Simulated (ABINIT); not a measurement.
SnS2 (Berndtite-2T):

```
Sn S
1.0
     3.63900    0.00000    0.00000
    -1.81950    3.15147    0.00000
     0.00000    0.00000    5.86800
Sn S
1 2
Cartesian
  0.0000 0.0000 0.0000
  1.8195 1.0505 4.4010
  0.0000 2.1010 1.4670
```

Base run:

```yaml
Program: ABINIT 10.8.3 (patched build)
Functional: HCTH407
Potentials_or_basis: JTH PAW PBE v2.0 sp
Cutoff: 544 eV
k_mesh: 8 × 8 × 5
Occupations: fermi-dirac, width 0.05 eV
Spin: no spin polarisation
```

Its results: band gap on the k mesh 1.55 eV, indirect (least direct gap 2.07 eV); largest force 0.175 eV/Å.

**Question.** After a change of settings the same cell gave: band gap on the k mesh 1.31 eV, indirect (least direct gap 1.79 eV); largest force 0.229 eV/Å. Which change was it?
A. functional from HCTH407 to OLYP; potentials or basis from JTH PAW PBE v2.0 sp to JTH PAW PBE v2.0; valence electrons from 16 to 26
B. functional from HCTH407 to revPBE
C. functional from HCTH407 to WC
D. functional from HCTH407 to revPBE; potentials or basis from JTH PAW PBE v2.0 sp to JTH PAW PBE v2.0; valence electrons from 16 to 26

**Answer.** C.

Caveats: the PAW data sets were made with another functional, which shifts forces and pressure a little; spin-orbit coupling is left out, which moves the levels of the heavy elements; this set keeps more shells in the core, which shifts pressures and gaps; an odd mesh through Γ misses points on the zone boundary, where band edges often lie.

Runs at the PBE level aren't shown here.

Cost: 8 timed runs behind this (inputs of 3 atoms) took 54 s to 2 min of wall time each (median 86 s), on one thread of Arm Neoverse V1. Among them: WC band structure, 58 s; HCTH407 band structure, 65 s; revPBE band structure (2 runs), 58 s to 1.8 min each; OLYP band structure, 2 min. Launch command: `abinit run.abi > log 2>&1`. This isn't a like-for-like benchmark. The hosts were shared with other jobs.
